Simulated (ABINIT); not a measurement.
Crystal: ZnCdSe2.

```xyz
4
Lattice="4.1505 0.0000 0.0000 0.0000 4.1505 0.0000 0.0000 0.0000 5.9620" Properties=species:S:1:pos:R:3 pbc="T T T"
Cd    0.0000    0.0000    0.0000
Se    2.0752    0.0000    1.6331
Se    0.0000    2.0752    4.3289
Zn    2.0752    2.0752    2.9810
```

The cell comes from a database or a generator and needn't be the stable form of this composition.

- Program: ABINIT 10.8.3 (patched build)
- Task: single point
- Functional: PBE
- Potentials or basis: JTH PAW PBE v2.0
- Cutoff: 599 eV
- k mesh: 7 × 7 × 5
- Occupations: fermi-dirac, width 0.05 eV
- Spin: no spin polarisation

On this cell: pressure 1.7 GPa; largest force 0.028 eV/Å; band gap on the k mesh 0.78 eV, direct.

The same run follows on a disturbed copy (atoms moved at random, drawn with an rms of 0.05 Å):

```xyz
4
Lattice="4.1505 0.0000 0.0000 0.0000 4.1505 0.0000 0.0000 0.0000 5.9620" Properties=species:S:1:pos:R:3 pbc="T T T"
Cd   -0.0282   -0.0306   -0.0541
Se    2.1016   -0.0195    1.6218
Se   -0.0212    2.0772    4.3145
Zn    2.1115    2.0991    2.9835
```

Problem. What does the disturbed cell give?

Solution. The energy moves by +7.9 meV/atom; pressure 1.8 GPa; largest force 0.419 eV/Å; band gap on the k mesh 0.76 eV, direct.

Forces on the atoms (eV/Å):
```
Cd   0.206  0.164  0.315
Se  -0.287  0.238 -0.108
Se   0.366 -0.202 -0.017
Zn  -0.285 -0.200 -0.190
```

Stress tensor (GPa, compression positive):
```
 1.54 -0.03  0.08
-0.03  2.11  0.01
 0.08  0.01  1.85
```

Timing: of two timed runs behind this (PBE single point; inputs of 4 atoms), the shorter took 3.2 min of wall time and the longer 20 min, on one thread of Arm Neoverse V1. Launch command: `abinit run.abi > log 2>&1`. The hosts were shared with other jobs.
